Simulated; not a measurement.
## TiPbO3: settings compared

Run with:

```bash
dft run input.yaml --threads 1 --pin off --max-ram 2560MiB --backend cpu --events-out ev --progress --plain --runs-dir out
```

The input file (plane waves):

```yaml
crystal:
  lattice:
    - [3.90179345, 0.0, 0.0]
    - [0.0, 3.90179345, 0.0]
    - [0.0, 0.0, 4.17827484]
  atoms:
    - { symbol: Pb, position: [0.0, 0.0, 0.0] }
    - { symbol: Ti, position: [0.5, 0.5, 0.54] }
    - { symbol: O, position: [0.5, 0.5, 0.118] }
    - { symbol: O, position: [0.5, 0.0, 0.621] }
    - { symbol: O, position: [0.0, 0.5, 0.621] }
  symmetry: { tolerance: 0.0003 }
kpoints:
  mp_grid: { grid: [5, 5, 4], shift: [0, 0, 0] }
magnetization:
  spin_polarized: false
scf:
  occupations: { method: gaussian, width: 0.0961 }
hamiltonian:
  pseudopotentials: { kind: paw }
  xc: r2scan
basis:
  ecutwfc: 500
output:
  forces: true
  stress: true
  eigenvalues: true
```

Origin of the cell: a database entry, scaled a little.

Output of this run (shortened):

```
Pseudopotentials: kind: paw
Pseudopotential: Pb, paw, valence charge 14, recommended cutoff 500 eV (meta_gga), Pb.paw
Pseudopotential: Ti, paw, valence charge 12, recommended cutoff 500 eV (meta_gga), Ti.paw
Pseudopotential: O, paw, valence charge 6, recommended cutoff 500 eV (meta_gga), O.paw
Functional definition: r2SCAN
  exchange = r2scan_x(k0 = k0, k1 = k1, a1 = a1)
  correlation = r2scan_c
Crystal: 5 atoms, lattice volume = 63.610 Å³
Basis set: ecut = 500 eV, 1591 PW (Γ), exchange–correlation on 120×120×128 points (64 copies of the dense FFT grid, shifted against one another)
Bands: 27, of which v1, the nominal top of the filled ones, is band 22 counted from 1 (21 counted from 0)
Symmetry: 8 space group operations
[… 11 lines left out …]
Initial density: superposition of atomic densities (neutral atoms: chi_scale 0, normalization atom), corrected by the library's trained network
Functional: x = r2scan, c = r2scan; τ floored in thin density (d = 2e-4 eV/Å³)
SCF iter   1: F=—  HF=-16135.856202 eV  Δρ=2.04e-2  dr2=3.24e-1  dr2_τ=2.31e-1
SCF iter   2: F=—  HF=-16135.895321 eV  Δρ=9.95e-3  dr2=3.60e-2  dr2_τ=1.61e-2  defer=18
SCF iter   3: F=—  HF=-16135.891080 eV  Δρ=3.43e-3  dr2=4.50e-3  dr2_τ=4.00e-4
SCF iter   4: F=—  HF=-16135.891058 eV  Δρ=1.38e-3  dr2=6.89e-4  dr2_τ=1.50e-4
SCF iter   5: F=—  HF=-16135.891068 eV  Δρ=3.80e-4  dr2=5.91e-5  dr2_τ=1.36e-5
SCF iter   6: F=—  HF=-16135.891074 eV  Δρ=1.10e-4  dr2=6.56e-6  dr2_τ=9.11e-7
SCF iter   7: F=—  HF=-16135.891076 eV  Δρ=2.84e-5  dr2=4.12e-7  dr2_τ=3.52e-8
SCF iter   8: F=-16135.891076 eV  HF=-16135.891076 eV  Δρ=8.31e-6  dr2=5.03e-8  dr2_τ=2.59e-9
SCF 1 converged in 8 iterations: F = -16135.891076 eV  dr2 = 5.03e-8
SCF converged after 8 iterations
Free energy (F): -16135.891076 eV
Harris-Foulkes:  -16135.891076 eV  (|F-HF|=2.59e-8)
Internal energy: -16135.891076 eV  (E = F + TS)
E sigma→0 (E₀):  -16135.891076 eV
Fermi energy:    10.914214 eV
--- Per-component energies (eV) ---
  E_band       = -217.393983
  E_kinetic    = 1088.887830
  E_local      = -2707.579225  (includes V_loc(G=0)·N_el)
  E_nonlocal   = 495.397391
  E_hartree    = 1044.284483
  E_xc         = -525.115763
  E_vxc        = -599.487416  (∫ρ·V_xc dr)
  E_paw        = -11963.811937  (= ΣΔE_a)
  E_vpaw       = -623.216511  (= ΣTr[D̂ρ^β])
  E_aug_tail   = 0.003227  (compensation charges beyond the density's cutoff)
  E_vtau       = 40.031557  (kinetic-family band-sum trace: ∫τ·v_τ [+ j·A + Jᵃ·Aᵃ] dr)
  E_ewald      = -3568.573303
  E_core_change = 0.616223  (= ΣΔE_core)
  E_smearing   = -0.000000  (= −TS)
  Σ components = -16135.891076   (vs F -16135.891076, Δ=0.00e0)
--- Forces (eV/Å), atoms counted from 1 ---
  atom   1  Pb    -0.000000     0.000000    -0.051491
  atom   2  Ti    -0.000000     0.000000    -0.007373
  atom   3  O     -0.000000     0.000000    -0.012523
  atom   4  O     -0.000000     0.000000     0.035516
  atom   5  O      0.000000     0.000000     0.035516
  max |Σ_I F_I| component: 3.54e-4 eV/Å
--- Stress (GPa, compression-positive) ---
       -0.365829       0.000000       0.000000
        0.000000      -0.365829       0.000000
        0.000000       0.000000       1.037812
  P = ⅓ Tr σ = 0.1021 GPa (1.021 kbar)
```

The same input was run again with these changes:

1. `scf.n_extra_bands` default → 1
2. `scf.algorithm` default → direct_min; `crystal.symmetry` { tolerance: 0.0003 } → { detect: false }; `hamiltonian.dispersion` default → d4
3. `magnetization` { spin_polarized: false } → { spin_polarized: true } (starts: small); typed moments: Pb1 0.2, Ti2 0.2, O3 0.2, O4 0.2, O5 0.2
4. `basis.ecutwfc` 500 → "30 meV"; `scf.max_iter` default → 75

```tsv
run	end	SCF iterations	P (GPa)	max force component (eV/Å)	moment (μB)	ΔE(σ→0) (meV/atom)
base	converged	8	0.10	0.051	–	0
1	converged	8	0.10	0.051	–	0.00
2	converged	7	-1.00	0.037	–	–
3	converged	15	0.10	0.052	0.00	0.00
4	input refused	0	–	–	–	–
```

Energies are compared only where functional, datasets, charge and starting cell are the same.

Caveats of the base run: no spin-orbit coupling, though heavy elements are present.

Run 3: a starting moment was lost.

The base run ran for 7.6 s on 1 thread of Arm Neoverse V2, with other jobs on the host, peak memory 0.43 GiB, from the program's own first density.
